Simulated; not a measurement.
# ³³S fingerprints of the forms of Al₂ZnS₄

All values are calculated (DFT, PBE, plane waves and PAW, scalar-relativistic, 420 eV cutoff), not measured. Q(³³S) = -69.40 mb, I = 3/2. The cells come from the COD and the Materials Project (computed, not necessarily observed phases), with the atoms as given or relaxed (PBE, cell held). Calculated pressures reach 2 GPa in size in them. Spin–orbit coupling is left out.

(1) Rank the structures by their largest ³³S |C_Q|, smallest first.
A. Fd-3m, 14 atoms in the cell run; S site: 1 Zn at 2.33 Å, 3 Al at 2.41 Å
B. Pnma, 28 atoms in the cell run; S sites: (1) 3 Al at 2.25–2.44 Å, 1 Zn at 2.55 Å. (2) 3 Al at 2.27–2.46 Å, 1 Zn at 2.54 Å. (3) 2 Al at 2.25–2.45 Å, 2 Zn at 2.55–2.65 Å.

Answers

(1) A (5.20 MHz), B (7.49 MHz).

Time and hardware: of two timed runs behind this (inputs of 14 to 28 atoms), the shorter took 30 s of wall time and the longer 73 s, on one thread of Arm Neoverse V2 (where recorded). Some hosts were shared with other jobs. The program was a development build.
